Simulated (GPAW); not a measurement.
Crystal: CsPbBr3.

```xyz
5
Lattice="5.8700 0.0000 0.0000 0.0000 5.8700 0.0000 0.0000 0.0000 5.8700" Properties=species:S:1:pos:R:3 pbc="T T T"
Pb    2.9350    2.9350    2.9350
Cs    0.0000    0.0000    0.0000
Br    2.9350    2.9350    0.0000
Br    2.9350    0.0000    2.9350
Br    0.0000    2.9350    2.9350
```

Measurements of this composition are mostly on another form, of space group No. 62.

| Item | Value |
| --- | --- |
| Program | GPAW 26.7.0 |
| Task | relaxation of cell and atoms |
| Functional | PBEsol |
| Dispersion | D3(BJ) |
| Potentials or basis | PAW data sets generated in the run's folder for this functional |
| Cutoff | 600 eV |
| Basis | pw |
| k mesh | 4 × 4 × 4 |
| Occupations | fermi-dirac, width 0.05 eV |
| Spin | no spin polarisation |

At the start: pressure -0.7 GPa; volume 40.45 Å³/atom.

Q: How do energy, volume and symmetry change on relaxing?

A: Over 3 steps the energy falls by 3.1 meV/atom and the volume is 39.05 Å³/atom (-3.5 %); space group Pm-3m (No. 221, to 0.05 Å).

The path:
```csv
step,energy change (eV),largest force (eV/Å),pressure (GPa),volume (Å³)
1,0.0000,0.0000,-0.74,202.26
2,-0.0015,0.0000,-0.71,201.94
3,-0.0157,0.0000,0.04,195.24
```

Final structure:
```xyz
5
Lattice="5.8012 0.0000 0.0000 0.0000 5.8012 0.0000 0.0000 0.0000 5.8012" Properties=species:S:1:pos:R:3 pbc="T T T"
Pb    2.9006    2.9006    2.9006
Cs    0.0000    0.0000    0.0000
Br    2.9006    2.9006    0.0000
Br    2.9006    0.0000    2.9006
Br    0.0000    2.9006    2.9006
```

Caveat: the real-space grid changes only in steps as the cell moves.

Timing: the PBEsol+D3(BJ) cell relaxation behind this (5 atoms in its input) needed 82 s (wall time) on one thread of Intel Xeon 6975P-C (Granite Rapids). The host was shared with other jobs.
